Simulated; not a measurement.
MgSe: levels and charges under dearer methods

A database entry relaxed whole under r2SCAN at zero pressure (Fm-3m, No. 225):

```xyz
2
Lattice="0.0000 2.7363 2.7363 2.7363 0.0000 2.7363 2.7363 2.7363 0.0000" Properties=species:S:1:pos:R:3 pbc="T T T"
Mg    0.0000    0.0000    0.0000
Se    2.7363    2.7363    2.7363
```

Single points on this cell with plane-wave PAW DFT (r2SCAN 500 eV, hybrids 420 eV; fermi-dirac occupations of width 0.020 eV; no moments): r2SCAN on a 10×10×10 Γ-centred mesh; HSE06 on a 8×8×8 Γ-centred mesh; PBE0 on a 8×8×8 Γ-centred mesh.

Task: How do gap, pressure and charges move from level to level?

Result: The runs give:

| level | gap (eV), or kind | pressure (GPa) | Bader charge of Mg (e) | Bader charge of Se (e) |
| --- | --- | --- | --- | --- |
| r2SCAN | 2.48 | 0.0 | +1.69 | -1.69 |
| HSE06 | 2.66 | -0.3 | +1.68 | -1.68 |
| PBE0 | 3.34 | -0.2 | +1.68 | -1.68 |

Under r2SCAN the gap is 2.48 eV, over mesh and band path. HSE06 moves it by +0.18 eV and PBE0 by +0.86 eV; PBE0 keeps its exact exchange at long range, which widens the gap over HSE06's by 0.69 eV on their common mesh.

Caveats: the relaxation kept the start's symmetry; HSE06 is read on its mesh and at the zone's corners, PBE0 on its mesh alone; hybrid pressures are good to a few tenths of a GPa; no spin-orbit coupling, which narrows gaps of heavier elements; pressure is positive in compression.

Timing: 4 timed runs behind this (inputs of 2 atoms) took 4.3 to 96 s of wall time each, on 2 threads of Intel Xeon Platinum 8488C (Sapphire Rapids). Launch command: `dft run input.yaml --threads 2 --pin off --max-ram 5632MiB --backend cpu --events-out ev --progress --plain --runs-dir out`. The hosts were shared, so the times are rough. The program was a development build.
